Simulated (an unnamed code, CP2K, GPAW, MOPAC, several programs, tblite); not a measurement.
## MgO2 (Pa-3) from semi-empirical methods to plane-wave DFT

A 12-atom cell of MgO2 (Pa-3) from a materials database, relaxed with r2SCAN in the unnamed code, was computed with several methods. It is cubic, Pa-3 (No. 205); conventional cell a = 4.834 Å, 9.41 Å³ an atom. Mg is surrounded by 6 O at 2.08 Å; O is surrounded by 1 O at 1.49 Å and 3 Mg at 2.08 Å. No spin polarisation and no zero-point or thermal motion.

```
Mg O
1.0
     4.83399    0.00000    0.00000
     0.00000    4.83399    0.00000
     0.00000    0.00000    4.83399
Mg O
4 8
Direct
  0.00000 0.50000 0.50000
  0.50000 0.50000 0.00000
  0.50000 0.00000 0.50000
  0.00000 0.00000 0.00000
  0.41116 0.08884 0.91116
  0.08884 0.91116 0.41116
  0.91116 0.41116 0.08884
  0.58884 0.58884 0.58884
  0.41116 0.41116 0.41116
  0.08884 0.58884 0.91116
  0.91116 0.08884 0.58884
  0.58884 0.91116 0.08884
```

Gaps and times are for a single point on this cell; volume and bulk modulus come from each method's own relaxation or energy curve at fixed shape, which is too stiff where a cell has free coordinates or axes. Times are rough, from shared hosts (Arm Neoverse N1), and each method has its own mesh and cell size. A dagger marks a closed or tiny gap in a crystal that DFT finds insulating: a failure of the method or a wrong SCF state. A double dagger marks a value from a curve with shape and coordinates held. The energy curve of PM7 (MOPAC) is jagged, so its SCF state, and with it the gap, is in doubt. PM6 (MOPAC), PM7 (MOPAC), GFN1-xTB (tblite), GFN2-xTB (tblite) treat a cluster of cells at its zone centre, which samples few k points: where these miss a band edge, the gap comes out too large for that reason alone. Gaps from k meshes are read at a limited set of points (mesh, symmetry points, PBE's band edges), so each method's own least gap may be somewhat smaller. xTB and the PM methods were fitted mostly to molecules, and can miss a solid's gap by electronvolts. Minimal bases can be far off for gaps. GLLB-SC's gap includes the derivative discontinuity. d marks a direct gap, i an indirect one (no mark: not told apart), a dash a value that wasn't computed or didn't pass its checks.

```tsv
method	kind	gap (eV)	own volume (Å³/atom)	bulk modulus (GPa)	atoms computed	processor time
light PBE (260 eV and a coarse mesh)	light plane-wave	3.89 i	–	–	12	2.9 s
GFN1-xTB (tblite)	tight binding	1.82	9.44‡	133‡	96	–
PM6 (MOPAC)	semi-empirical	2.05	–	–	96	–
PM7 (MOPAC)	semi-empirical	0.00†	–	–	96	–
PBE	semilocal	4.02 i	9.77	138‡	12	19 s
GFN2-xTB (tblite)	tight binding	2.50	–	–	96	–
PBE/SZV (CP2K)	small basis	4.13 i	–	–	12	–
r2SCAN	semilocal	4.69 i	9.41	154‡	12	40 s
PBE/DZVP (CP2K)	small basis	3.97 i	10.00‡	131‡	12	–
GLLB-SC (GPAW)	model potential	6.62	–	–	12	–
```

Against r2SCAN (4.69 eV) and with closed or daggered gaps left aside, the nearest gap at the points sampled is that of PBE/SZV (CP2K) (-0.56 eV) and the farthest that of GFN1-xTB (tblite) (-2.87 eV). r2SCAN is only a yardstick of convenience: semilocal gaps usually lie below measured ones, which GLLB-SC and hybrids aim to mend.

Volumes against r2SCAN's: PBE +3.8 %.
